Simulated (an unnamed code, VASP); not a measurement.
BeH2O2 (Behoite (deuterated)) in VASP and in the unnamed code

```
CELL_PARAMETERS angstrom
4.53560 0.00000 0.00000
0.00000 4.63170 0.00000
0.00000 0.00000 7.03790
ATOMIC_POSITIONS crystal
Be 0.04269 0.69228 0.62604
Be 0.45731 0.30772 0.12604
Be 0.54269 0.80772 0.37396
Be 0.95731 0.19228 0.87396
H 0.27625 0.08944 0.57873
H 0.22375 0.91056 0.07873
H 0.77625 0.41056 0.42127
H 0.72375 0.58944 0.92127
H 0.35264 0.41076 0.78477
H 0.14736 0.58924 0.28477
H 0.85264 0.08924 0.21523
H 0.64736 0.91076 0.71523
O 0.17132 0.11458 0.05660
O 0.32868 0.88542 0.55660
O 0.67132 0.38542 0.94340
O 0.82868 0.61458 0.44340
O 0.15570 0.39383 0.72573
O 0.34430 0.60617 0.22573
O 0.65570 0.10617 0.27427
O 0.84430 0.89383 0.77427
```

Alike in both runs: functional PBE; k mesh 5 × 5 × 3; occupations fermi-dirac, width 0.02 eV; no spin polarisation.

The unnamed code relaxed the structure, and its values are those at the end. VASP's run is a single point on that final structure, the one shown.

|  | VASP | unnamed code |
| --- | --- | --- |
| version | VASP 6.6.1 | unnamed code |
| potentials or method | VASP PAW PBE potentials, release 64 (Be, H, O) | plane-wave PAW, scalar-relativistic |
| plane-wave cutoff (eV) | 520 | 420 |
| valence electrons in the cell | 64 | 64 |

The unnamed code gave:

- gap on the k mesh at the Fermi level (eV): 5.73
- pressure (GPa): 0.6
- rms of the force components (eV/Å): 0.004

Q: Estimate VASP's values.

A: gap on the k mesh at the Fermi level (eV): 5.71; pressure (GPa): 0.7; rms of the force components (eV/Å): 0.045.

The unnamed code warned: «stress_scf_threshold_loose».

Caveats: an odd mesh through Γ misses points on the zone boundary, where band edges often lie.

Time and hardware:

- unnamed code: 28 s of wall time on 1 thread of an Intel Xeon 6975P-C (Granite Rapids), started by `dft run input.yaml --threads 1 --pin off --max-ram 2560MiB --backend cpu --events-out ev --progress --plain --runs-dir out`.

Each run was timed once on a shared host, so it is rough. The unnamed code's time covers its whole relaxation, of 6 steps. The unnamed code was a development build. These times show the scale of the cost.
